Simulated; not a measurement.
Input, command and steps of a relaxation.

```yaml
crystal:
  lattice:
    - [5.0542359466, 0.0, 0.0]
    - [0.0, 5.0542359466, 0.0]
    - [0.0, 0.0, 5.3723218286]
  atoms:
    - { symbol: In, position: [0.0, 0.0, 0.0] }
    - { symbol: In, position: [0.5, 0.5, 0.0] }
    - { symbol: Bi, position: [0.0, 0.5, 0.3706516267] }
    - { symbol: Bi, position: [0.5, 0.0, 0.6293483733] }
basis:
  ecutwfc: 420
kpoints:
  mp_grid: { grid: [8, 8, 10] }
hamiltonian:
  xc: pbe
scf:
  occupations: { method: gaussian, width: 0.1 }
output:
  forces: true
  stress: true
  eigenvalues: true
relax:
  adjacent_minimum: "off"
  f_tol: 0.01
  max_steps: 30
  cell: { stress_tol: 0.1, fix: [volume] }
```

```bash
dft run input.yaml --threads 1 --pin off --max-ram 2560MiB --backend cpu --events-out ev --progress --plain --runs-dir out
```

Method: DFT PBE, scalar-relativistic, plane waves, PAW.

The volume is held at 1.1 times that of the relaxed cell.

Of 5 frames 4 are shown, positions in Å and forces in eV/Å; the SCF threshold varies from step to step. Steps run on the plane waves of an earlier cell, with a Pulay correction in the pressure. The basis is chosen afresh for the last frame, the zero of the energies, and at times for earlier ones too; energy and pressure step there, also at an unchanged geometry.

```xyz
4
Lattice="5.0542 0.0000 0.0000 0.0000 5.0542 0.0000 0.0000 0.0000 5.3723" Properties=species:S:1:pos:R:3:forces:R:3 pbc="T T T" step=1 free_energy_over_end_meV_per_atom=2.25 pressure_GPa=-2.56
In    0.0000    0.0000    0.0000    0.0000    0.0000    0.0000
In    2.5271    2.5271    0.0000    0.0000    0.0000    0.0000
Bi    0.0000    2.5271    1.9913    0.0000    0.0000   -0.1077
Bi    2.5271    0.0000    3.3811    0.0000    0.0000    0.1077
4
Lattice="5.0456 0.0000 0.0000 0.0000 5.0456 0.0000 0.0000 0.0000 5.3906" Properties=species:S:1:pos:R:3:forces:R:3 pbc="T T T" step=2 free_energy_over_end_meV_per_atom=0.84 pressure_GPa=-2.32
In    0.0000    0.0000    0.0000    0.0000    0.0000    0.0000
In    2.5228    2.5228    0.0000    0.0000    0.0000    0.0000
Bi    0.0000    2.5228    1.9636    0.0000    0.0000   -0.0445
Bi    2.5228    0.0000    3.4270    0.0000    0.0000    0.0445
4
Lattice="5.0234 0.0000 0.0000 0.0000 5.0234 0.0000 0.0000 0.0000 5.4385" Properties=species:S:1:pos:R:3:forces:R:3 pbc="T T T" step=3 free_energy_over_end_meV_per_atom=0.21 pressure_GPa=-2.02
In    0.0000    0.0000    0.0000    0.0000    0.0000    0.0000
In    2.5117    2.5117    0.0000    0.0000    0.0000    0.0000
Bi    0.0000    2.5117    1.9433    0.0000    0.0000    0.0202
Bi    2.5117    0.0000    3.4952    0.0000    0.0000   -0.0202
4
Lattice="5.0046 0.0000 0.0000 0.0000 5.0046 0.0000 0.0000 0.0000 5.4795" Properties=species:S:1:pos:R:3:forces:R:3 pbc="T T T" step=5 free_energy_over_end_meV_per_atom=0.00 pressure_GPa=-2.03
In    0.0000    0.0000    0.0000    0.0000    0.0000    0.0000
In    2.5023    2.5023    0.0000    0.0000    0.0000    0.0000
Bi    0.0000    2.5023    1.9595    0.0000    0.0000   -0.0073
Bi    2.5023    0.0000    3.5200    0.0000    0.0000    0.0073
```

It took 2 min on 1 thread of Arm Neoverse V2, on a shared host, peak memory 0.59 GiB.

Spin–orbit coupling is left out, which can shift energies with elements as heavy as these.